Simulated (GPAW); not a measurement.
Crystal: PtSe2 (Sudovikovite).

```
Pt Se
1.0
     3.72400    0.00000    0.00000
    -1.86200    3.22508    0.00000
     0.00000    0.00000    5.06200
Pt Se
1 2
Direct
  0.00000 0.00000 0.00000
  0.66667 0.33333 0.75000
  0.33333 0.66667 0.25000
```

* Program: GPAW 26.7.0
* Task: relaxation of cell and atoms
* Functional: PBEsol
* Dispersion: D3(BJ)+ATM
* Potentials or basis: PAW data sets generated in the run's folder for this functional
* Cutoff: 600 eV
* Basis: pw
* k mesh: 7 × 7 × 5
* Occupations: fermi-dirac, width 0.05 eV
* Spin: no spin polarisation

At the start: pressure -0.8 GPa; volume 20.27 Å³/atom.

Task: Where does the relaxation end?

Result: Over 11 steps the energy falls by 25.9 meV/atom and the volume is 18.91 Å³/atom (-6.7 %); space group P-3m1 (No. 164, to 0.05 Å).

Step by step:
```csv
step,energy change (eV),largest force (eV/Å),pressure (GPa),volume (Å³)
1,0.0000,0.3883,-0.76,60.80
2,-0.0049,0.3406,-0.97,60.71
3,-0.0395,0.2035,-2.57,59.24
4,-0.0453,0.2164,-2.13,58.77
5,-0.0592,0.1053,0.68,56.95
6,-0.0616,0.0322,0.93,56.96
7,-0.0679,0.1068,1.26,56.93
8,-0.0737,0.1503,1.06,56.83
9,-0.0771,0.0854,0.45,56.71
10,-0.0776,0.0236,0.10,56.72
11,-0.0776,0.0012,0.00,56.73
```

Final structure:
```xyz
3
Lattice="3.7409 0.0000 0.0000 -1.8705 3.2397 0.0000 0.0000 0.0000 4.6812" Properties=species:S:1:pos:R:3 pbc="T T T"
Pt    0.0000    0.0000    0.0000
Se    1.8705    1.0799    3.4167
Se    0.0000    2.1598    1.2645
```

Caveat: the real-space grid changes only in steps as the cell moves; pairwise dispersion overbinds metals, which lowers pressure and volume.

Timing: a run of the GPAW calculation behind this (3 atoms in its input) took 6.6 min of wall time on one thread of AMD EPYC 7R43 (Zen 3). The host was shared with other jobs.
